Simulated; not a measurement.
# TaAl3: a single point and what it writes

One self-consistent run on TaAl3 (a database structure at a slightly changed volume), nothing relaxed, to see its forces and stress, its levels, and how its atoms share the electrons.

Method: DFT, PBE, no spin polarisation, plane waves, PAW.

## (1) The structure

The structure is tetragonal, space group I4/mmm (No. 139). Conventional cell: a = 3.871 Å, b = 3.871 Å, c = 8.608 Å, α = 90.00°, β = 90.00°, γ = 90.00°. Ta (site symmetry 4/mmm) is surrounded by 12 Al at 2.74 to 2.89 Å. Al (site symmetry 4/mmm) is surrounded by 4 Ta at 2.74 Å and 8 Al at 2.89 Å. Al (site symmetry -4m2) is surrounded by 8 Al at 2.74 to 2.89 Å and 4 Ta at 2.89 Å.

Coordinates:

```
CELL_PARAMETERS angstrom
0.00000 3.87148 0.00000
3.87148 0.00000 0.00000
1.93574 1.93574 -4.30376
ATOMIC_POSITIONS crystal
Ta 0.50000 0.50000 0.00000
Al 0.00000 0.00000 0.00000
Al 0.75000 0.25000 0.50000
Al 0.25000 0.75000 0.50000
```

It is a restart: the density comes from an earlier run on this cell.

## (2) Self-consistent run

Input file input.yaml:

```yaml
crystal:
  lattice:
    - [0.0, 3.871479, 0.0]
    - [3.871479, 0.0, 0.0]
    - [1.935739, 1.935739, -4.30376]
  atoms:
    - { symbol: Ta, position: [0.5, 0.5, 0.0] }
    - { symbol: Al, position: [0.0, 0.0, 0.0] }
    - { symbol: Al, position: [0.75, 0.25, 0.5] }
    - { symbol: Al, position: [0.25, 0.75, 0.5] }
  symmetry: { tolerance: 0.0003 }
kpoints:
  mp_grid: { grid: [10, 10, 10], shift: [0, 0, 0] }
  band_path:
    path:
      - [0.0, 0.0, 0.0]
      - [0.5, 0.5, 0.5]
      - [0.5, 0.5, 0.25]
      - [0.0, 0.5, 0.0]
      - [0.0, 0.0, 0.0]
      - [0.0, 0.0, -0.5]
      - [0.0, 0.39884957, -0.30057522]
      - [0.0, 0.60115043, 0.30057522]
      - [0.0, 0.0, 0.0]
      - [0.5, 0.5, 0.5]
      - [0.39884957, 0.60115043, 0.5]
    npoints: 6
magnetization:
  spin_polarized: false
scf:
  occupations: { method: fermi_dirac }
  lower_state_search: "off"
  max_iter: 200
hamiltonian:
  pseudopotentials: { kind: paw }
  xc: pbe
basis:
  ecutwfc: 420
  fft_grid_basis: typed
output:
  forces: true
  stress: true
  eigenvalues: true
  bader: true
  populations: true
  elf: true
  write_potential: true
  volumetric_format: npy
  dos:
    e_range: [-12, 8]
    de: 0.05
    projected: { site_lists: { Al: [Al], Ta: [Ta] } }
checkpoint:
  read: saved_state
```

The log of the run:

```text
Warning: checkpoint.read: basis.xc_grid differs: saved 1, current 2 (points along each axis for each point of the dense box; where the key is left out runs that use forces, runs that use the stress, dielectric runs by a finite field, finite-displacement phonons, runs of phonons.displacement_patterns under a GGA or a meta-GGA, phonons by method: dfpt, dielectric runs by the response, runs on support functions, runs on PAW files under a meta-GGA or a hybrid on one, runs at kind: all_electron or under a hybrid on a GGA, runs under a text's formulas of a gradient, and runs on PAW files that evaluate rPW86 or Becke's exchange or LYP's correlation can take a finer level, which can go by the root key accuracy; a number is taken as typed: the saved number, typed, holds this deck to the state's level, where the deck is accepted there); the SCF iterates at this deck's level from the saved density; a trajectory continued from that state goes on on another energy surface; basis.xc_grid: 1, typed and accepted, keeps it on the saved one
Warning: RAYON_NUM_THREADS=1 ignored (pool sized by the plan → 1); use --threads N
Engine: dft, x86_64-unknown-linux-gnu
Pseudopotentials: kind: paw
Pseudopotential: Ta, paw, valence charge 13, recommended cutoff 420 eV (normal), Ta.paw
Pseudopotential: Al, paw, valence charge 3, recommended cutoff 420 eV (normal), Al.paw
Functional definition: PBE
  parameter kappa = 0.804
  parameter beta = 0.06672455060314922
  exchange = pbe_x(kappa = kappa, mu = beta*pi^2/3)
  correlation = pbe_c(beta = beta)
Crystal: 4 atoms, lattice volume = 64.506 Å³
Basis set: ecut = 420 eV, 1299 PW (Γ), exchange–correlation on 54×54×72 points (8 copies of the dense FFT grid, shifted against one another)
Bands: 15, of which v1, the nominal top of the filled ones, is band 11 counted from 1 (10 counted from 0)
Symmetry: 16 space group operations
Space group: I4/mmm (ITA 139), of the structure as read, at distance tolerance 1.2e-3 Å
k-points: 102 of 1000
Non-local potential: Ta, projectors of the file, l = 0: 3, l = 1: 2, l = 2: 2, l = 3: 1
Non-local potential: Al, projectors of the file, l = 0: 2, l = 1: 2, l = 2: 1
PAW form: soft (Blöchl's): semilocal exchange-correlation on the pseudo side does not see the compensation charge
PAW one-centre angular grid: Ta, 590 points (default); XC on 64 Gauss nodes
PAW one-centre angular grid: Al, 110 points (default); XC on 64 Gauss nodes
Initial density: read from a saved state, or passed on in memory by an earlier SCF of this step, an earlier step, the calling program or the single point that the run made first
Initial wavefunctions: pseudopotential atomic-orbital guess
Functional: x = pbe(κ = 0.804, μ = 0.2195149727645171), c = pbe(β = 0.06672455060314922)
iter 1 solved again at ethr=1.11e-6 eV; its pass at ethr=3.10e-3 eV (dr2=2.44e-4 eV) is discarded
SCF iter   1: F=—  HF=-11546.027614 eV  |F-HF|=—  |Δ(HF+E_count)|=         —  Δρ=9.50e-4  dr2=2.09e-4  ethr=1.11e-6  ⟨swp⟩=2.1  Hψ=12602  notcnv=0
preconditioner: auto → Kerker (q_TF=auto, 2.280 Å⁻¹)  [metal: Δε(μ)=0.010 eV  Ē_g=5.996 eV  σ=0.100 eV  W_gap=0.03  n_scr=10 (ndim 8)  ℏωp=17.3 eV  f_vac=0.000  D(μ)=0.72/eV (n_scr^D=0)]
SCF iter   2: F=—  HF=-11546.027767 eV  |F-HF|=—  |Δ(HF+E_count)|=   1.53e-4  Δρ=5.29e-4  dr2=6.62e-5  ethr=9.52e-7  ⟨swp⟩=1.0  Hψ=1530  notcnv=0
SCF iter   3: F=—  HF=-11546.027799 eV  |F-HF|=—  |Δ(HF+E_count)|=   3.25e-5  Δρ=6.06e-5  dr2=2.95e-6  ethr=3.01e-7  ⟨swp⟩=1.0  Hψ=1530  notcnv=0
SCF iter   4: F=—  HF=-11546.027798 eV  |F-HF|=—  |Δ(HF+E_count)|=   7.03e-7  Δρ=2.34e-5  dr2=1.53e-7  ethr=1.34e-8  ⟨swp⟩=2.4  Hψ=2211  notcnv=0
SCF iter   5: F=-11546.027799 eV  HF=-11546.027799 eV  |F-HF|=1.62e-10  |Δ(HF+E_count)|=   1.56e-7  Δρ=2.26e-6  dr2=2.49e-9  ethr=4.55e-10  ⟨swp⟩=7.8  Hψ=8674  notcnv=0
SCF 1 converged in 5 iterations: F = -11546.027799 eV  dr2 = 2.49e-9
NSCF: frozen V_eff on 61 k-points
SCF converged after 5 iterations
Free energy (F): -11546.027799 eV
Harris-Foulkes:  -11546.027799 eV  (|F-HF|=1.62e-10)
Internal energy: -11546.003114 eV  (E = F + TS)
E sigma→0 (E₀):  -11546.015456 eV
Entropy (-TS):   -0.024685 eV (-6.171 meV/atom)
Fermi energy:    11.524761 eV
--- Per-component energies (eV) ---
  E_band       = -143.548813
  E_kinetic    = 437.225210
  E_local      = -972.279376  (includes V_loc(G=0)·N_el)
  E_nonlocal   = 45.963294
  E_hartree    = 381.521491
  E_xc         = -338.871660
  E_vxc        = -292.529487  (∫ρ·V_xc dr)
  E_paw        = -9799.467275  (= ΣΔE_a)
  E_vpaw       = -124.972274  (= ΣTr[D̂ρ^β])
  E_aug_tail   = 0.000152  (compensation charges beyond the density's cutoff)
  E_ewald      = -1300.094948
  E_smearing   = -0.024685  (= −TS)
  E_closure    = -0.000000  (closes the sum)
  Σ components = -11546.027799   (vs F -11546.027799, Δ=0.00e0)
--- Forces (eV/Å), atoms counted from 1 ---
  atom   1  Ta     0.00000000     0.00000000     0.00000000
  atom   2  Al     0.00000000    -0.00000000     0.00000000
  atom   3  Al     0.00000000    -0.00000000     0.00000000
  atom   4  Al    -0.00000000     0.00000000     0.00000000
  max |Σ_I F_I| component: 3.30e-30 eV/Å
--- Stress (GPa, compression-positive) ---
       -1.333227      -0.000000      -0.000000
       -0.000000      -1.333227      -0.000000
       -0.000000      -0.000000      -1.561445
  P = ⅓ Tr σ = -1.4093 GPa (-14.093 kbar)
--- Band table (eV; the first three rows and the last of 102) ---
  k-point 0: bands = ["-56.2238", "-22.8314", "-22.8314", "-22.6528", "0.7036", "7.5177", "8.5255", "8.7182", "9.2995", "9.2995", "11.6462", "12.7327", "12.7327", "13.0820", "13.4410"]
  k-point 1: bands = ["-56.2238", "-22.8314", "-22.8314", "-22.6532", "0.7937", "6.7595", "8.6500", "9.2832", "9.3513", "9.3513", "11.6635", "12.6459", "12.6459", "12.9917", "13.2826"]
  k-point 2: bands = ["-56.2238", "-22.8315", "-22.8315", "-22.6543", "1.0616", "5.6961", "8.4880", "9.5015", "9.5015", "10.2013", "11.7098", "12.3922", "12.3922", "12.5076", "13.8379"]
  k-point 101: bands = ["-56.2224", "-22.8692", "-22.8689", "-22.6467", "4.8996", "6.0772", "6.1278", "6.5580", "8.7348", "9.0257", "9.5970", "11.4961", "12.9033", "13.5295", "14.6877"]
--- Löwdin populations: 4 sites ---
  site symbol       q [e]
     0     Ta     12.9143
     1     Al      2.9341
     2     Al      3.0009
     3     Al      3.0009
  spilling = 0.006810 (of n_electrons = 22.000000)
--- Bader charges: 4 sites ---
  site symbol  charge [e]  shift [e]
     0     Ta     -0.8803     0.0072
     1     Al      0.3253     0.0072
     2     Al      0.2775     0.0000
     3     Al      0.2775     0.0000
  estimated error of the sums over rays = 9.9e-4 e
```

It took 99 s on 1 thread of an x86-64 CPU, shared host; peak memory 0.42 GiB.

## (3) Forces and stress

All forces vanish by the symmetry of the sites.

Principal stresses (compression positive): -1.56, -1.33, -1.33 GPa; their mean, the pressure, is -1.41 GPa.

## (4) The band path (bands.tsv)

From bands.tsv, levels at the corners of the path, in eV from the Fermi level:

```
point  band 10  band 11  band 12  band 13  band 14  band 15
    Γ    -2.23     0.12     1.21     1.21     1.56     1.92
    X    -3.09    -2.13     1.03     2.00     2.34     2.61
    P    -2.65    -1.72    -0.25     1.36     2.00     3.40
    N    -1.33    -0.35     1.53     1.54     2.47     2.98
    Γ    -2.23     0.12     1.21     1.21     1.56     1.92
    M    -1.30    -0.06    -0.06     0.31     2.83     5.12
    S    -1.42    -0.25     1.16     1.79     2.35     2.87
   S0    -1.42    -0.25     1.16     1.79     2.35     2.87
    Γ    -2.23     0.12     1.21     1.21     1.56     1.92
    X    -3.09    -2.13     1.03     2.00     2.34     2.61
    R    -2.33    -1.99     1.39     1.56     1.94     3.36
```

The same bands between the corners:

```
distance (1/Å)  band 12  band 13
          0.00     1.21     1.21
          0.38     1.53     1.69
          0.77     0.12     2.21
          1.15     1.03     2.00
          1.27     0.89     1.76
          1.39     0.26     1.41
          1.51    -0.25     1.36
          1.78     0.61     1.15
          2.05     0.71     1.54
          2.32     1.53     1.54
          2.62     0.50     1.96
          2.92     0.36     1.66
          3.21     1.21     1.21
          3.46     0.97     0.97
          3.70     0.36     0.36
          3.94    -0.06     0.31
          4.16    -0.03     0.52
          4.38     0.57     1.03
          4.59     1.16     1.79
          4.86     1.43     1.64
          5.12     1.43     1.64
          5.39     1.16     1.79
          5.72     1.07     1.65
          6.04     0.39     1.53
          6.37     1.21     1.21
          6.75     1.53     1.69
          7.13     0.12     2.21
          7.51     1.03     2.00
          7.59     1.11     1.88
          7.67     1.32     1.64
          7.75     1.39     1.56
```

## (5) Total and projected density of states

Counts of states in windows (eV from the Fermi level; tetrahedra), total and projected:

```
from    to  total  Al s  Al p  Ta d
-8.0  -7.0   0.90  0.30  0.45  0.08
-7.0  -6.0   1.04  0.31  0.52  0.16
-6.0  -5.0   1.27  0.35  0.59  0.25
-5.0  -4.0   1.28  0.27  0.61  0.32
-4.0  -3.0   1.64  0.27  0.81  0.48
-3.0  -2.0   2.70  0.21  1.35  1.04
-2.0  -1.0   2.70  0.13  1.12  1.37
-1.0   0.0   1.13  0.03  0.26  0.80
 0.0   1.0   1.40  0.14  0.43  0.63
```

The bands computed are complete only to about 1.8 eV above the Fermi level.

## (6) How the electrons are shared

By element, from the tables in the log (a charge is positive for electrons lost): Löwdin charges also hold the electrons that the projection spills.

```
element  atoms  Bader charge (e)  Bader volume (Å³)  Löwdin charge (e)
     Ta      1             -0.88               23.2              +0.09
     Al      3    +0.28 to +0.33       13.4 to 13.9      0.00 to +0.07
```

The Löwdin projection spills 0.7 % of the electrons and depends on the orbitals chosen; where it disagrees with Bader's partition, neither is an observable.

## (7) Maps of the fields

Maps in the plane spanned by a and b at height 0.000 along c (axes of the input's cell), one cell: a runs left to right (12 points from zero), b bottom to top (12 points), 90° apart. These are the smooth PAW fields, not the true ones near the nuclei.

Valence density. Values in e/Å³, 12 rows by 12 columns:
```
0.08 0.10 0.20 0.25 0.22 0.18 0.17 0.18 0.22 0.25 0.20 0.10
0.17 0.20 0.26 0.27 0.24 0.22 0.21 0.22 0.24 0.27 0.26 0.20
0.24 0.25 0.27 0.29 0.37 0.51 0.61 0.51 0.37 0.29 0.27 0.25
0.21 0.22 0.24 0.37 1.01 2.34 2.92 2.34 1.01 0.37 0.24 0.22
0.17 0.18 0.22 0.51 2.34 4.42 4.41 4.42 2.34 0.51 0.22 0.18
0.16 0.17 0.21 0.61 2.92 4.41 3.08 4.41 2.92 0.61 0.21 0.17
0.17 0.18 0.22 0.51 2.34 4.42 4.41 4.42 2.34 0.51 0.22 0.18
0.21 0.22 0.24 0.37 1.01 2.34 2.92 2.34 1.01 0.37 0.24 0.22
0.24 0.25 0.27 0.29 0.37 0.51 0.61 0.51 0.37 0.29 0.27 0.25
0.17 0.20 0.26 0.27 0.24 0.22 0.21 0.22 0.24 0.27 0.26 0.20
0.08 0.10 0.20 0.25 0.22 0.18 0.17 0.18 0.22 0.25 0.20 0.10
0.06 0.08 0.17 0.24 0.21 0.17 0.16 0.17 0.21 0.24 0.17 0.08
```

ELF. Ten even steps from '0' (0.02) to '9' (0.69):
```
005985458950
258852125885
998522222589
885269996258
652299599225
541295059214
652299599225
885269996258
998522222589
258852125885
005985458950
002986568920
```

Atoms within 0.2 Å of the plane, in fractions of a and b: Ta at (0.50, 0.50), Al at (0.00, 0.00).

Scans along the contacts give these minima of the density:

```
contact  length (Å)  minimum at (fraction)  density (e/Å³)  ELF
Ta1–Al2       2.737             none clear               –    –
Al3–Al4       2.737             none clear               –    –
```

## (8) Results

| quantity | value |
| --- | --- |
| largest force | 0.000 eV/Å |
| pressure | -1.4 GPa |
| formation energy (elements from separate runs) | -0.31 eV/atom |
| character | metal |
| density of states, mean within 0.25 eV of the Fermi level | 0.57 per eV per cell |
| Bader charges | Ta -0.88, Al +0.28 to +0.33 e |

What this shows: It is a metal; within 0.25 eV of the Fermi level the density of states averages 0.57 per eV per cell, mostly Ta d (64 %) and Al p (23 %). By Bader's partition Al gives up most (+0.29 e) and Ta takes most (-0.88 e), against the order of Pauling's electronegativities. The pressure of -1.4 GPa says the cell is too large. Set against separate runs on the elements (Ta bcc, Al fcc), it forms at -0.31 eV per atom, so it is bound against them, though other compounds may compete.
